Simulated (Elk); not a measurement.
AgI: computed DOS

```cif
data_structure
_symmetry_space_group_name_H-M 'F-43m'
_symmetry_Int_Tables_number 216
_cell_length_a 6.5642
_cell_length_b 6.5642
_cell_length_c 6.5642
_cell_angle_alpha 90.000
_cell_angle_beta 90.000
_cell_angle_gamma 90.000
_cell_volume 282.84
loop_
_atom_site_label
_atom_site_type_symbol
_atom_site_symmetry_multiplicity
_atom_site_Wyckoff_symbol
_atom_site_fract_x
_atom_site_fract_y
_atom_site_fract_z
_atom_site_occupancy
Ag1 Ag 4 a 0.00000 0.00000 0.00000 1
I1 I 4 d 0.25000 0.25000 0.75000 1
```

The runs use the primitive cell with vectors (0.000, 3.282, 3.282), (3.282, 0.000, 3.282), (3.282, 3.282, 0.000) Å, to which the k mesh refers.

Structure from Materials Project entry mp-22925 (possibly hypothetical), not relaxed further.

Spin–orbit coupling is left out, though it moves levels of the heavy atoms by tenths of an eV or more.

The calculation used DFT, TB-mBJ exchange potential with LDA correlation, all-electron APW+lo, Dirac cores, scalar-relativistic bands in Elk 11.2.3 with local patches.

The runs use a Γ-centred 7×7×7 k mesh, Fermi–Dirac smearing of 0.0136 eV, R·Kmax = 8 on the mean sphere radius, lmax = 10, no spin polarisation; no run of a second program bears this one out, and levels, gaps and moments can depend on Elk's basis and start.

States per eV and cell, averaged over 0.4 eV, from -4.1 to 3.8 eV, with energies (bin centres) from the valence-band top; empty bins are left out. The partial columns, the largest 5 alone, are parts inside the muffin-tin spheres by angular momentum, or the part between the spheres (interstitial), summed over atoms of an element.

```tsv
E (eV)	total	Ag d	interstitial	I p	Ag s	Ag p
-4.0	2.26	0.98	0.64	0.59	0.04	0.01
-3.6	9.16	4.11	2.43	2.36	0.16	0.07
-3.2	4.14	1.76	1.11	1.12	0.10	0.03
-2.9	3.35	3.05	0.27	0.02	0.00	0.00
-2.5	8.08	7.21	0.68	0.10	0.03	0.00
-2.1	2.39	1.80	0.31	0.20	0.04	0.01
-1.7	1.72	0.92	0.37	0.35	0.03	0.02
-1.3	3.31	1.45	0.83	0.92	0.03	0.06
-0.9	3.81	1.54	0.93	1.23	0.02	0.07
-0.5	2.56	0.99	0.59	0.91	0.01	0.04
-0.2	0.70	0.27	0.15	0.27	0.00	0.01
0.2	0.03	0.01	0.01	0.01	0.00	0.00
3.3	0.05	0.00	0.03	0.00	0.01	0.00
3.7	0.16	0.00	0.09	0.01	0.04	0.00
```

**Question.** Where is the centre of the filled Ag d states between -15 eV and the top of the filled states?

**Answer.** -2.51 eV from the valence-band top.

Run time: a run of the Elk calculation behind this (2 atoms in its input) needed 2.9 min of wall time on one thread of Arm Neoverse N1. Launch command: `OMP_NUM_THREADS=1 elk`. The host was shared with other jobs, which can slow a run.
